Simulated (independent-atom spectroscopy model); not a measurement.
# Neutron scattering length density of Ga₉Ni₁₃

Material: Ga₉Ni₁₃, density 8.791 g/cm³ (from a DFT-relaxed cell). Computed from tabulated neutron scattering lengths and cross sections; absorption goes as the wavelength, and magnetic scattering is left out.

Wavelength 4 Å.

* Scattering length density: 7.60 × 10⁻⁶ Å⁻²
* Critical q: 0.0195 Å⁻¹
* Absorption coefficient: 0.704 cm⁻¹
* Incoherent coefficient: 0.263 cm⁻¹
* N × coherent cross section (no crystal structure): 0.887 cm⁻¹
* 1/e length, absorption and incoherent: 10.3 mm
* X-ray scattering length density at Cu Kα (rₑNΣf₁, Henke): 63.6 × 10⁻⁶ Å⁻²
